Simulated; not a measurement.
## MgSe: strain energy, fitted

MgSe, P6_3mc, a = 4.256 Å, c = 6.865 Å. This isn't the usual stable structure of the compound. The program: PBE, PAW, 420 eV, Γ-centred 6×6×4 mesh on 4 atoms, Gaussian smearing 0.02 eV; no spin polarisation. Series: shear of c along a, cell held, atoms relaxed; x is the strain in per cent (engineering shear). y is the free energy over the unstrained cell, V0 = 26.918 Å³/atom. Symmetry makes y even in x.

```tsv
x (%)	y (meV/atom)
0.0	0.00
2.0	0.49
4.0	1.96
6.0	4.39
8.0	7.77
12.0	?
```

Task: Fit y = c2 x² + c4 x⁴ to the other rows, turn c2 into a modulus, and predict the missing energy.

Result: Least squares on the rows shown. y = 0.12272 x² − 2.0579×10⁻⁵ x⁴. In eV per unit strain² c2 is 1.227; this is the shear stiffness (E = ½ C V0 γ²): 2 × 1.227 × 160.2 / (26.918) = 14.6 GPa. At x = 12.0 the fit asked for gives 17.24 meV/atom. The run gave 17.26 meV/atom, so the fit is 0.02 meV/atom too low, a small miss on the scale of the series. The form still works here, 50 % of the fitted range beyond its end.

Run times: 12 of the runs behind this (inputs of 4 atoms) took 4.7 to 37 s of wall time each (median 28 s), on one thread of Intel Xeon Platinum 8375C (Ice Lake). The hosts were shared, so the times are rough. The program was a development build.
